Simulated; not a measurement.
# ThGe2: finding the volume of zero pressure

One table from this session's results is given with a row withheld; the runs are named, their logs left out.

Program: an electronic-structure code. Level of theory: DFT PBE, scalar-relativistic, plane waves, PAW. These are calculated values, not measurements.

### Starting point

The structure is orthorhombic, space group Cmmm (No. 65). Conventional cell: a = 4.081 Å, b = 17.206 Å, c = 4.216 Å, α = 90.00°, β = 90.00°, γ = 90.00°. Ge (site symmetry m2m) is surrounded by 2 Ge at 2.59 Å. Ge (site symmetry mmm) is surrounded by 4 Ge at 2.93 Å and 4 Th at 3.11 Å. Ge (site symmetry mmm) has 4 Ge at 2.93 Å and 4 Th at 3.16 Å as nearest neighbours. Th (site symmetry m2m) has 10 Ge at 3.11 to 3.46 Å as nearest neighbours.

Structure file:

```
Ge Th
1.0
     2.04067   -8.60318    0.00000
     2.04067    8.60318    0.00000
     0.00000    0.00000    4.21572
Ge Th
4 2
Direct
  0.29642 0.70358 0.50000
  0.70358 0.29642 0.50000
  0.50000 0.50000 0.00000
  0.00000 0.00000 0.50000
  0.13672 0.86328 0.00000
  0.86328 0.13672 0.00000
```

The first run:

Input file input.yaml:

```yaml
crystal:
  lattice:
    - [2.0406687275, -8.6031843767, 0.0]
    - [2.0406687275, 8.6031843767, 0.0]
    - [0.0, 0.0, 4.2157206345]
  atoms:
    - { symbol: Ge, position: [0.29641928, 0.70358072, 0.5] }
    - { symbol: Ge, position: [0.70358072, 0.29641928, 0.5] }
    - { symbol: Ge, position: [0.5, 0.5, 0.0] }
    - { symbol: Ge, position: [0.0, 0.0, 0.5] }
    - { symbol: Th, position: [0.1367217, 0.8632783, 0.0] }
    - { symbol: Th, position: [0.8632783, 0.1367217, 0.0] }
basis:
  ecutwfc: 420
kpoints:
  mp_grid: { grid: [6, 6, 4] }
hamiltonian:
  xc: pbe
scf:
  occupations: { method: gaussian, width: 0.1 }
output:
  forces: true
  stress: true
  eigenvalues: true
  write_density: true
  write_potential: true
  elf: true
  volumetric_format: npy
relax:
  adjacent_minimum: "off"
  f_tol: 0.03
  max_steps: 40
  cell: { stress_tol: 0.3, fix: [volume] }
```

Started as:

```bash
dft run input.yaml --threads 2 --pin off --max-ram 5632MiB --backend cpu --events-out ev --progress --plain --runs-dir out
```

Among the steps run: Coarse mesh, 24.67 Å³/atom; Coarse mesh, 24.08 Å³/atom; Coarse mesh, 23.59 Å³/atom; Fine mesh, 23.59 Å³/atom; Fine mesh, 23.69 Å³/atom; Fine mesh, 23.61 Å³/atom.

One of the session's tables, all rows but one given; the rest of the session is left out.

It belongs to the step «Pressure against volume». 

| mesh | volume (Å³/atom) | pressure (GPa) |
| --- | --- | --- |
| 6×6×4 | 24.671 | ? |
| 6×6×4 | 24.077 | -1.73 |
| 6×6×4 | 23.594 | 0.00 |
| 10×10×8 | 23.594 | 0.05 |
| 10×10×8 | 23.689 | -0.30 |
| 10×10×8 | 23.607 | 0.00 |

**Question.** Estimate the row for 6×6×4, 24.671.

As computed: pressure (GPa): -3.61. In the column «pressure (GPa)» it is the lowest.

Timing: 6 timed runs behind this (PBE fixed-volume relaxation; inputs of 6 atoms) took 33 s to 3.1 min of wall time each (median 88 s), on 2 threads of Intel Xeon Platinum 8259CL (Skylake/Cascade Lake). The hosts were shared, and the program was a development build.
